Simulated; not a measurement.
Runs of the program on TiAs. Symmetry: P6_3/mmc, No. 194, hexagonal system. The conventional cell has a = 3.680 Å, b = 3.680 Å, c = 6.024 Å, α = 90.00°, β = 90.00°, γ = 120.00°. Around As (site symmetry -6m2) lie 6 Ti at 2.60 Å. Ti (site symmetry -3m) has 6 As at 2.60 Å as nearest neighbours. The cell is a database's computed one.

```tsv
task	level	spin	cell	k mesh	points for each segment of the path	gap on the mesh (eV)	pressure (GPa)	relaxed volume (Å³/atom)
band structure	BLYP	off	as given	8 × 8 × 5	14	none	6.6	-
relaxation of cell and atoms	PBEsol+D3(BJ)	off	relaxed	8 × 8 × 5	-	none	0.0	16.38
relaxation of cell and atoms	revPBE	off	relaxed	8 × 8 × 5	-	none	0.0	(a)
band structure	PBEsol	SOC, no magnetisation	as given	6 × 6 × 4	14	none	-3.6	-
band structure	revPBE	off	as given	8 × 8 × 5	14	none	3.1	-
relaxation of cell and atoms	RPBE+D4	off	relaxed	8 × 8 × 5	-	none	0.0	(b)
relaxation of cell and atoms	PBEsol+D4	off	relaxed	8 × 8 × 5	-	none	0.0	16.81
relaxation of cell and atoms	revPBE+D4	off	relaxed	8 × 8 × 5	-	none	0.0	(c)
```

Alike in all rows: potentials or basis built-in PAW; cutoff (eV) 420; smearing fermi-dirac 0.05 eV.

**Question.** Estimate the missing entries.

**Answer.** (a) 18.08; (b) 17.17; (c) 17.23.

Caveats: the PAW data sets come from PBE, with cores solved anew for the run's functional, which leaves a small shift of forces and pressure; the plane-wave basis is chosen anew once the cell has moved, so the energies of steps on either side of that aren't comparable (some runs); pairwise dispersion overbinds metals, which lowers pressure and volume (some runs).

A k mesh can miss the band edges, and rows without SOC leave out spin-orbit coupling on As.

A gap of «none» marks a metal or a gap under the smearing width.

Runs at the PBE level aren't shown here.

Run times: 8 timed runs behind this (inputs of 4 atoms) took 7.5 to 87 s of wall time each (median 14 s), on one thread of Intel Xeon at 2.3 GHz. Of these: BLYP band structure, 7.5 s; revPBE band structure, 10 s; PBEsol+D3(BJ) cell relaxation, 14 s; PBEsol+D4 cell relaxation, 14 s; revPBE+D4 cell relaxation, 15 s; PBEsol band structure with spin-orbit coupling, 87 s. Each time covers all that its run computed. The hosts were shared with other jobs. The program was a development build.
